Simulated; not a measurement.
## Fitting the PBEsol energy curve of TlI

```yaml
crystal:
  lattice:
    - [4.19800, 0.00000, 0.00000]
    - [0.00000, 4.19800, 0.00000]
    - [0.00000, 0.00000, 4.19800]
  atoms:
    - { symbol: Tl, position: [0.00000, 0.00000, 0.00000] }
    - { symbol: I, position: [0.50000, 0.50000, 0.50000] }
```

The cell was scaled at fixed shape and fractions and run with an electronic-structure code, all-electron LAPW, scalar-relativistic; PBEsol, k mesh 6 × 6 × 6 on the cell of 2 atoms, fermi-dirac occupations of 0.05 eV, no spin polarisation, no spin-orbit coupling. Energies are those that the program minimises, any entropy of the smearing included.

```csv
V (Å³/atom),energy over the lowest row (meV/atom)
34.7716,0.875
35.5115,0.000
36.2513,1.316
36.9911,4.549
37.7309,?
38.4707,15.846
39.2106,23.525
```

Problem. Fit the third-order Birch-Murnaghan form, give V0, B0 and B′, and predict the energy left open.

Solution. With y = (V0/V)^(2/3), E = E0 + (9 V0 B0/16) [(y - 1)³ B′ + (y - 1)² (6 - 4y)]. Least squares through the rows shown give V0 = 35.4213 Å³/atom, E0 = -0.015 meV, B0 = 23.00 GPa (1 eV/Å³ = 160.218 GPa) and B′ = 5.26, with a largest miss of 0.002 meV. At V = 37.7309 the form with these constants gives 9.460 meV; the run gave 9.462 meV an atom.

Time and hardware: the PBEsol equation of state behind this (2 atoms in its input) needed 29 s on one thread of Intel Xeon Platinum 8488C (Sapphire Rapids). The host was shared, so the time is rough. The program was a development build.
